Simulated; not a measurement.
**BaReH₉: which input changes reach the field gradients?**

Cell: a Materials Project structure (computed, not necessarily an observed phase), atoms as given.

Space group P6_3/mmc (No. 194); a = 5.2252, c = 9.6905 Å, γ = 120.00°.

| site | Wyckoff | site symmetry | x | y | z |
| --- | --- | --- | --- | --- | --- |
| Ba | 2a | -3m. | 0.0000 | 0.0000 | 0.5000 |
| Re | 2c | -6m2 | 0.6667 | 0.3333 | 0.7500 |
| H5 | 12k | .m. | 0.5332 | 0.0664 | 0.8736 |
| H9 | 6h | mm2 | 0.2994 | 0.1497 | 0.7500 |

One atom of each set is listed.

Reference run. Level of theory: DFT, PBE, plane waves and PAW, scalar-relativistic, 420 eV cutoff, Γ-centred 6×6×3 k-points, Fermi–Dirac smearing 0.02 eV.

It gives V_zz (10²¹ V/m²) Re 3.80 (η 0.00), Ba -2.83 (η 0.00), H9 1.39 (η 0.21), among others. Each of these runs changes the input as listed (caps on SCF iterations aside):

A. accuracy: not typed → medium; hamiltonian.pseudopotentials: {kind: paw} → {kind: paw, source: dft}; hamiltonian.hubbard: not typed → {sites: [{species: Re, l: d, u_eff: 4.0}], double_counting: fll}
B. hamiltonian.xc: pbe → lda

Problem. How does each run end, and how far do the gradients move?

Solution. 

| run | Re V_zz (η) | Ba V_zz (η) | H9 V_zz (η) | largest change of a gradient tensor, all atoms | note |
| --- | --- | --- | --- | --- | --- |
| A | 3.42 (0.00) | -2.70 (0.00) | 1.35 (0.22) | 0.38 | converged; another set of PAW files; cutoff taken 800 eV |
| B | 3.99 (0.00) | -2.78 (0.00) | 1.36 (0.21) | 0.19 | converged |

Run A moves them most, on Re (V_zz from 3.80 to 3.42).

Run A changes accuracy, hamiltonian.pseudopotentials, hamiltonian.hubbard together, so the table can't tell their shares apart.

On the reference run: Spin–orbit coupling is left out, which by the program's warning shifts gradients at and beside heavy atoms such as Re by some per cent, and by up to a factor of two.

Time and hardware: 3 timed runs behind this (inputs of 22 atoms) took 18 to 73 s of wall time each, on one thread of Intel Xeon Platinum 8259CL (Skylake/Cascade Lake). Launch command: `dft run input.yaml --threads 1 --pin off --max-ram 2560MiB --backend cpu --events-out ev --progress --plain --runs-dir out`. The hosts were shared, so the times are rough. The program was a development build.
